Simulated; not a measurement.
The elements of this relaxed crystal are hidden behind letters.

```
lattice vectors (Å)
   3.8876    0.0000    0.0000
  -1.9438    3.3668    0.0000
   0.0000    0.0000    6.3808
fractional positions
X 0.3333 0.6667 0.0000
X 0.6667 0.3333 0.5000
Z 0.3333 0.6667 0.3750
Z 0.6667 0.3333 0.8750
```

Computed with DFT PBE, scalar-relativistic, plane waves, PAW. Settings of the last relaxation (4-atom cell): 420 eV, 12×12×4 k points, Gaussian smearing of 0.02 eV, no spin polarisation.

```
Space group                                : P6_3mc (No. 186)
Conventional cell                          : a = 3.888 Å, c = 6.381 Å
Volume per atom                            : 20.88 Å³
Density                                    : 2.30 g/cm³
Energy over the elements                   : −0.629 eV/atom
Gap on the 12×12×4 mesh of the 4-atom cell : 1.96 eV
```

Energies are uncorrected and count from the elements' standard states at the same level.

Question: X is a p-block element of period 3 and Z is a p-block element of period 3. Which elements are they?

Answer: X = Al, Z = P, so the formula is AlP, here in the wurtzite type. Density times volume gives a mean mass of 2.30 × 20.88/1.6605 = 28.9 u per atom, and this set has 29.0 u. Al has 4 P at 2.38–2.39 Å; P is surrounded by 4 Al at 2.38–2.39 Å. Swapping Al and P gives the same structure, so either order is right.

Kohn–Sham gaps at this level usually fall short of measured ones. Symmetry constrained the relaxation, so the result can be a saddle point.

Wall-clock times with 4 atoms in the input, where recorded: PBE single point, 4 s; PBE cell relaxation, 34 s. They ran on one thread of Intel Xeon at 2.7 GHz. Launch command: `dft run input.yaml --threads 1 --pin off --max-ram 2560MiB --backend cpu --events-out ev --progress --plain --runs-dir out`. Each time covers all that its run computed. The hosts were shared, and the program was a development build.
